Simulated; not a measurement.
Ca2Si with Ag replacing Ca, one structure, two calculations

Cell: a supercell of Ca2Si (space group Pnma) built from a Materials Project structure (computed, not necessarily an observed phase), with the ions relaxed around the defect (PBE).

```cif
data_Ca15Si8Ag
_symmetry_space_group_name_H-M 'Cm'
_symmetry_Int_Tables_number 8
_cell_length_a 15.2109
_cell_length_b 9.6643
_cell_length_c 11.7999
_cell_angle_alpha 90.000
_cell_angle_beta 130.131
_cell_angle_gamma 90.000
loop_
_atom_site_label
_atom_site_type_symbol
_atom_site_symmetry_multiplicity
_atom_site_Wyckoff_symbol
_atom_site_fract_x
_atom_site_fract_y
_atom_site_fract_z
Ag Ag 2 a 0.1628 0.0000 0.9546
Ca2 Ca 2 a 0.6637 0.0000 0.9183
Ca3 Ca 4 b 0.0850 0.2474 0.0711
Ca5 Ca 2 a 0.7303 0.0000 0.5780
Ca6 Ca 2 a 0.2558 0.0000 0.5699
Ca7 Ca 4 b 0.5114 0.2533 0.4253
Ca9 Ca 4 b 0.2699 0.7836 0.8237
Ca11 Ca 2 a 0.4639 0.0000 0.1700
Ca12 Ca 2 a 0.4692 0.5000 0.1677
Ca13 Ca 4 b 0.9643 0.7781 0.6915
Ca15 Ca 2 a 0.7915 0.0000 0.3218
Ca16 Ca 2 a 0.7933 0.5000 0.3063
Si17 Si 4 b 0.6981 0.7556 0.3945
Si19 Si 2 a 0.0663 0.0000 0.6119
Si20 Si 2 a 0.0422 0.5000 0.5973
Si21 Si 4 b 0.2989 0.2441 0.1014
Si23 Si 2 a 0.9501 0.0000 0.8906
Si24 Si 2 a 0.4555 0.0000 0.8987
```

One atom of each set is listed; the run and its k-mesh use a cell of 24 atoms with edges of 10.23, 11.80, 9.01 Å.

First run. All values are calculated (DFT, PBE, plane waves and PAW, scalar-relativistic, 420 eV cutoff, Γ-centred 3×3×3 k-points, Fermi–Dirac smearing 0.01 eV, cell charge -1), not measured.

```csv
site,V_zz (10²¹ V/m²),η
Ag,6.20,0.20
Ca2,1.04,0.11
Ca3,1.11,0.60
Ca5,-0.61,0.42
Ca6,2.04,0.13
Ca7,-1.50,0.69
Ca9,1.44,0.30
Ca11,1.38,0.03
Ca13,1.52,0.15
Ca15,1.51,0.04
Ca16,-0.35,0.25
Si19,3.11,0.76
Si21,2.83,0.38
Si24,-0.77,0.98
```

Second run. The same atoms and settings, except that the functional is r2SCAN and the cutoff is 500 eV.

(1) Given the first result, estimate the second.

Answers

(1) 

```csv
site,V_zz,η,change of V_zz
Ag,7.30,0.19,+1.10
Ca2,1.12,0.27,+0.08
Ca3,1.19,0.54,+0.08
Ca5,-0.69,0.42,-0.08
Ca6,2.16,0.10,+0.12
Ca7,-1.56,0.74,-0.06
Ca9,1.55,0.29,+0.11
Ca11,1.50,0.02,+0.12
Ca13,1.65,0.13,+0.13
Ca15,1.65,0.04,+0.14
Ca16,-0.37,0.51,-0.02
Si19,3.04,0.75,-0.07
Si21,2.86,0.37,+0.03
Si24,-0.79,0.92,-0.02
```

The largest change of V_zz is on Ag, from 6.20 to 7.30. In per cent, |V_zz| changes by +18 on Ag, +4 to +14 on Ca, -2 to +3 on Si (all sites that start above 0.5). Where |V_zz| stays above 0.1, η moves most on Ca16, from 0.25 to 0.51. The table leaves out 4 of the 18 sites, with |V_zz| up to 2.97; their tensors move by 0.06 at most along any direction. The statements above cover all sites.

The defect repeats with the cell of 24 atoms, so it feels its images: sites between two images don't show the values beside a lone defect, and zeros or small values of η there can come from the images' arrangement. Ca and Si carry a gradient in the pure host already, so the values there aren't the defect's effect alone. The relaxation keeps the site symmetry m of the start, so the impurity can move only within its mirror plane; a start off the site could end lower. A uniform background compensates the cell's charge. Without spin–orbit coupling (the program notes it for Ag) the gradients can shift by some per cent, and by up to a factor of two, as the program warns.
For the first run: With a gap of 0.1 eV on this mesh, small gradients can still move by 0.1 × 10²¹ V/m² or more as the k-mesh gets denser.
For the second run: With a gap of 0.3 eV on this mesh, small gradients can still move by 0.1 × 10²¹ V/m² or more as the k-mesh gets denser.

Cost: of two timed runs behind this (inputs of 24 atoms), the shorter took 7 min of wall time and the longer 12 min, on one thread of Arm Neoverse V1. Launch command: `dft run input.yaml --threads 1 --pin off --max-ram 3072MiB --backend cpu --events-out ev --progress --plain --runs-dir out`. The machines were shared, and the program was a development build.
